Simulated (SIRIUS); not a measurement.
# Ti3AlC (Pm-3m) in SIRIUS: notebook, part 2 of 2

SIRIUS 7.10.0.

## Step 5: Single point, PBE

sirius.json reads:

```json
{
  "control": {
    "processing_unit": "cpu",
    "verbosity": 2,
    "num_bands_to_print": 31,
    "print_forces": true,
    "print_stress": true
  },
  "parameters": {
    "electronic_structure_method": "pseudopotential",
    "xc_functionals": ["XC_GGA_X_PBE", "XC_GGA_C_PBE"],
    "gk_cutoff": 9.2,
    "pw_cutoff": 18.4,
    "ngridk": [5, 5, 5],
    "shiftk": [0, 0, 0],
    "smearing": "fermi_dirac",
    "smearing_width": 0.0018374661,
    "num_bands": 31,
    "num_mag_dims": 0,
    "num_dft_iter": 100,
    "energy_tol": 1e-08,
    "density_tol": 1e-06
  },
  "iterative_solver": {
    "type": "davidson",
    "min_tolerance": 1e-09,
    "tolerance_scale": [0.1, 0.25]
  },
  "mixer": {
    "type": "anderson",
    "beta": 0.7,
    "max_history": 8
  },
  "settings": {
    "tol_ne": 1e-10,
    "pseudo_grid_cutoff": 6.5
  },
  "unit_cell": {
    "lattice_vectors": [
      [7.880039510553, 0.0, 0.0],
      [0.0, 7.880039510553, 0.0],
      [0.0, 0.0, 7.880039510553]
    ],
    "atom_coordinate_units": "lattice",
    "atom_types": ["Ti", "Al", "C"],
    "atom_files": {
      "Ti": "Ti.json",
      "C": "C.json",
      "Al": "Al.json"
    },
    "atoms": {
      "Ti": [
        [0.0, 0.5, 0.5],
        [0.5, 0.0, 0.5],
        [0.5, 0.5, 0.0]
      ],
      "Al": [
        [0.0, 0.0, 0.0]
      ],
      "C": [
        [0.5, 0.5, 0.5]
      ]
    }
  }
}
```

Potentials or basis: SPMS 1.0 PBE (norm-conserving).

Started as:

```sh
$ upf_to_json 22_Ti_12_2.0_2.8_pbe_n_v1.0.upf
$ upf_to_json 06_C_4_1.2_1.2_pbe_n_v1.0.upf
$ upf_to_json 13_Al_3_1.9_1.9_pbe_n_v1.0.upf
$ OMP_NUM_THREADS=1 sirius.scf --input=sirius.json --output=out.json --task=0
```

What it wrote:

```text
[info] SIRIUS version : 7.10.0
[info] number of MPI ranks           : 1
[info] MPI grid                      : 1 1
[info] maximum number of OMP threads : 1
[fft] FFT context for density and potential
[fft] =====================================
[fft]   comm size                             : 1
[fft]   plane wave cutoff                     : 18.4
[fft]   grid size                             : 50 50 50   total : 125000
[fft]   grid limits                           : -24 25   -24 25   -24 25
[fft]   number of G-vectors within the cutoff : 25742
[fft]   local number of G-vectors             : 25742
[fft]   number of G-shells                    : 1343
[fft] FFT context for coarse grid
[fft] =====================================
[fft]   comm size                             : 1
[fft]   plane wave cutoff                     : 18.4
[fft]   grid size                             : 50 50 50   total : 125000
[fft]   grid limits                           : -24 25   -24 25   -24 25
[fft]   number of G-vectors within the cutoff : 25742
[fft]   local number of G-vectors             : 25742
[fft]   number of G-shells                    : 1343
[unit cell] lattice vectors
[unit cell]   a1 :       7.8800395106      0.0000000000      0.0000000000
[unit cell]   a2 :       0.0000000000      7.8800395106      0.0000000000
[unit cell]   a3 :       0.0000000000      0.0000000000      7.8800395106
[unit cell] reciprocal lattice vectors
[unit cell]   b1 :       0.7973545436      0.0000000000      0.0000000000
[unit cell]   b2 :       0.0000000000      0.7973545436      0.0000000000
[unit cell]   b3 :       0.0000000000      0.0000000000      0.7973545436
[unit cell] unit cell volume :       489.31123219 [a.u.^3]
[unit cell] 1/sqrt(omega)    :         0.04520718
[unit cell] MT volume        :         0.00000000 ( 0.00%)
[unit cell] IT volume        :       489.31123219 (100.00%)
[unit cell] number of atom types : 3
[unit cell] type id : 0 symbol : Ti mt_radius :  15.830000 num_atoms : 3
[unit cell] type id : 1 symbol : Al mt_radius :  18.710000 num_atoms : 1
[unit cell] type id : 2 symbol :  C mt_radius :  12.450000 num_atoms : 1
[unit cell] total number of atoms : 5
[unit cell] number of symmetry classes : 3
[unit cell] number of PAW atoms : 0
[unit cell] atom id  type id  class id             position                      vector_field
[unit cell] ------------------------------------------------------------------------------------------
[unit cell]      0        0        0      0.00000   0.50000   0.50000      0.00000   0.00000   0.00000
[unit cell]      1        0        0      0.50000   0.00000   0.50000      0.00000   0.00000   0.00000
[unit cell]      2        0        0      0.50000   0.50000   0.00000      0.00000   0.00000   0.00000
[unit cell]      3        1        1      0.00000   0.00000   0.00000      0.00000   0.00000   0.00000
[unit cell]      4        2        2      0.50000   0.50000   0.50000      0.00000   0.00000   0.00000
[unit cell] atom id         position (Cartesian, a.u.)
[unit cell] ---------------------------------------------
[unit cell]      0       0.000000    3.940020    3.940020
[unit cell]      1       3.940020    0.000000    3.940020
[unit cell]      2       3.940020    3.940020    0.000000
[unit cell]      3       0.000000    0.000000    0.000000
[unit cell]      4       3.940020    3.940020    3.940020
[unit cell] class id : 0 atom id : 0 1 2
[unit cell] class id : 1 atom id : 3
[unit cell] class id : 2 atom id : 4
[unit cell] minimum bond length:     3.940020
[unit cell] total number of pseudo wave-functions: 38
[sym] space group number   : 221
[... 391 lines left out ...]
[find] xc contribution                :     -28.89210914
[find] ewald contribution             :    -125.16708620
[find] PAW contribution               :       0.00000000
[find] smearing (-TS)                 :      -0.00105066
[find] SCF correction                 :       0.00015058
[find] Total energy                   :    -184.43972011 (Ha),    -368.87944021 (Ry)
[find] Free energy (E-TS)             :    -184.44077076 (Ha),    -368.88154153 (Ry)
[find] band gap (eV)                  :       0.00000000
[find] Efermi                         :       0.46235346
[find] iteration : 16, RMS : 3.895012553501e-07, energy difference : -9.376321941090e-09
[find] Hartree energy of density residual : 3.183232708086e-11
[find] bands are converged : true
[find] iterative solver converged : true
[find] converged after 17 SCF iterations!
[find] Charges and magnetic moments
[find] --------------------------------------------------------------------------------
[find] total charge          : 43.000000
[find] Energy
[find] --------------------------------------------------------------------------------
[find] valence_eval_sum               :     -17.23457162
[find] <rho|V^{XC}>                   :     -32.24812449
[find] <rho|E^{XC}>                   :     -28.89210914
[find] <mag|B^{XC}>                   :       0.00000000
[find] <rho|V^{H}>                    :      90.78845644
[find] one-electron contribution      :     -75.77490357 (Ha),    -151.54980714 (Ry)
[find] hartree contribution           :      45.39422822
[find] xc contribution                :     -28.89210914
[find] ewald contribution             :    -125.16708620
[find] PAW contribution               :       0.00000000
[find] smearing (-TS)                 :      -0.00105066
[find] SCF correction                 :       0.00015058
[find] Total energy                   :    -184.43972011 (Ha),    -368.87944021 (Ry)
[find] Free energy (E-TS)             :    -184.44077076 (Ha),    -368.88154153 (Ry)
[find] band gap (eV)                  :       0.00000000
[find] Efermi                         :       0.46235346
[ground_state] === stress tensor components [kbar] ===
[ground_state] === stress_kin ===
[ground_state] -28363.631814    0.000000   -0.000000
[ground_state]     0.000000-28363.631814   -0.000000
[ground_state]    -0.000000   -0.000000-28363.631814
[ground_state] === stress_har ===
[ground_state] -9098.122973    0.000000    0.000000
[ground_state]     0.000000-9098.122973   -0.000000
[ground_state]     0.000000   -0.000000-9098.122973
[ground_state] === stress_ewald ===
[ground_state] 25086.571288   -0.000000   -0.000000
[ground_state]    -0.00000025086.571288    0.000000
[ground_state]    -0.000000    0.00000025086.571288
[ground_state] === stress_vloc ===
[ground_state]  1767.783363    0.000000    0.000000
[ground_state]     0.000000 1767.783363   -0.000000
[ground_state]     0.000000   -0.000000 1767.783363
[ground_state] === stress_xc ===
[ground_state]  2210.432338    0.000000    0.000000
[ground_state]     0.000000 2210.432338   -0.000000
[ground_state]     0.000000   -0.000000 2210.432338
[ground_state] === stress_core ===
[ground_state]  2991.646509    0.000000   -0.000000
[ground_state]     0.000000 2991.646509   -0.000000
[ground_state]    -0.000000   -0.000000 2991.646509
[ground_state] === stress_nonloc ===
[ground_state]  5394.356449    0.000000   -0.000000
[ground_state]     0.000000 5394.356449   -0.000000
[ground_state]    -0.000000   -0.000000 5394.356449
[ground_state] === stress_us_nl ===
[ground_state]  5394.356449    0.000000   -0.000000
[ground_state]     0.000000 5394.356449   -0.000000
[ground_state]    -0.000000   -0.000000 5394.356449
[ground_state] === stress_total ===
[ground_state]   -10.964841   -0.000000   -0.000000
[ground_state]    -0.000000  -10.964841   -0.000000
[ground_state]    -0.000000   -0.000000  -10.964841
[ground_state] ==== total Forces in Ha/bohr =====
[ground_state] atom:    0, force:       0.0000000      0.0000000      0.0000000
[ground_state] atom:    1, force:       0.0000000      0.0000000      0.0000000
[ground_state] atom:    2, force:       0.0000000      0.0000000      0.0000000
[ground_state] atom:    3, force:       0.0000000      0.0000000      0.0000000
[ground_state] atom:    4, force:       0.0000000      0.0000000      0.0000000
[ground_state] ==== ultrasoft contribution from Qij =====
[ground_state] atom:    0, force:       0.0000000      0.0000000      0.0000000
[ground_state] atom:    1, force:       0.0000000      0.0000000      0.0000000
[ground_state] atom:    2, force:       0.0000000      0.0000000      0.0000000
[ground_state] atom:    3, force:       0.0000000      0.0000000      0.0000000
[ground_state] atom:    4, force:       0.0000000      0.0000000      0.0000000
[ground_state] ==== non-local contribution from Beta-projector =====
[ground_state] atom:    0, force:       0.0000000      0.0000000      0.0000000
[ground_state] atom:    1, force:       0.0000000      0.0000000      0.0000000
[ground_state] atom:    2, force:       0.0000000      0.0000000      0.0000000
[ground_state] atom:    3, force:       0.0000000      0.0000000      0.0000000
[ground_state] atom:    4, force:       0.0000000      0.0000000      0.0000000
[ground_state] ==== contribution from local potential =====
[ground_state] atom:    0, force:       0.0000000      0.0000000      0.0000000
[ground_state] atom:    1, force:       0.0000000      0.0000000      0.0000000
[ground_state] atom:    2, force:       0.0000000      0.0000000      0.0000000
[ground_state] atom:    3, force:       0.0000000      0.0000000      0.0000000
[ground_state] atom:    4, force:       0.0000000      0.0000000      0.0000000
[ground_state] ==== contribution from core density =====
[ground_state] atom:    0, force:       0.0000000      0.0000000      0.0000000
[ground_state] atom:    1, force:       0.0000000      0.0000000      0.0000000
[ground_state] atom:    2, force:       0.0000000      0.0000000      0.0000000
[ground_state] atom:    3, force:       0.0000000      0.0000000      0.0000000
[ground_state] atom:    4, force:       0.0000000      0.0000000      0.0000000
[ground_state] ==== Ewald forces from ions =====
[ground_state] atom:    0, force:       0.0000000      0.0000000      0.0000000
[ground_state] atom:    1, force:       0.0000000      0.0000000      0.0000000
[ground_state] atom:    2, force:       0.0000000      0.0000000      0.0000000
[ground_state] atom:    3, force:       0.0000000      0.0000000      0.0000000
[ground_state] atom:    4, force:       0.0000000      0.0000000      0.0000000
[~DFT_ground_state] local op. applied: 12953
[~DFT_ground_state] evp. work count: 1828.5
[~DFT_ground_state] number of iterative solver steps: 707
```

Results:

```
Free energy            : -5018.8891 eV
Pressure               : 1.1 GPa
Band gap on the k mesh : none (metal or under the smearing width)
```

## Step 6: Single point, PBE

sirius.json, as its differences from that of step 5:

```diff
@@ -4,3 +4,3 @@
     "verbosity": 2,
-    "num_bands_to_print": 31,
+    "num_bands_to_print": 36,
     "print_forces": true,
@@ -17,3 +17,3 @@
     "smearing_width": 0.0018374661,
-    "num_bands": 31,
+    "num_bands": 36,
     "num_mag_dims": 0,
@@ -39,6 +39,7 @@
     "lattice_vectors": [
-      [7.880039510553, 0.0, 0.0],
-      [0.0, 7.880039510553, 0.0],
-      [0.0, 0.0, 7.880039510553]
+      [1.0, 0.0, 0.0],
+      [0.0, 1.0, 0.0],
+      [0.0, 0.0, 1.0]
     ],
+    "lattice_vectors_scale": 7.8800395106,
     "atom_coordinate_units": "lattice",
```

Potentials or basis: SG15 1.2 PBE (norm-conserving).

Started as:

```sh
$ upf_to_json Ti_ONCV_PBE-1.2.upf
$ upf_to_json C_ONCV_PBE-1.2.upf
$ upf_to_json Al_ONCV_PBE-1.2.upf
$ OMP_NUM_THREADS=1 sirius.scf --input=sirius.json --output=out.json --task=0
```

The run converged. Its results:

| Item | Value |
| --- | --- |
| Free energy | -6751.1411 eV |
| Pressure | 1.1 GPa |
| Band gap on the k mesh | none (metal or under the smearing width) |

Levels at points of the mesh, in eV from the Fermi level:
```tsv
k point	band 24	band 25	band 26	band 27	band 28	band 29
(0.00, 0.00, 0.00)	-1.55	-1.55	-1.55	1.33	1.33	1.33
```

## Step 7: Summary

```tsv
potentials or basis	cutoff (eV)	radial cutoff for the potentials' integrals	gap on the mesh (eV)	pressure (GPa)
PseudoDojo 0.4.1 PBE standard (scalar relativistic)	1152	6.5 bohr	none	1.0
in-house norm-conserving set, PBE (scalar relativistic)	1177	6.5 bohr	none	1.0
SSSP 1.3.0 PBE efficiency	828	-	none	1.0
SPMS 1.0 PBE (norm-conserving)	1152	6.5 bohr	none	1.1
SG15 1.2 PBE (norm-conserving)	1152	6.5 bohr	none	1.1
```

Alike in all rows: task single point; level PBE; no spin polarisation; cell as given; k mesh 5 × 5 × 5; smearing fermi-dirac 0.05 eV.

Absolute energies hang on the potentials; compare differences alone.
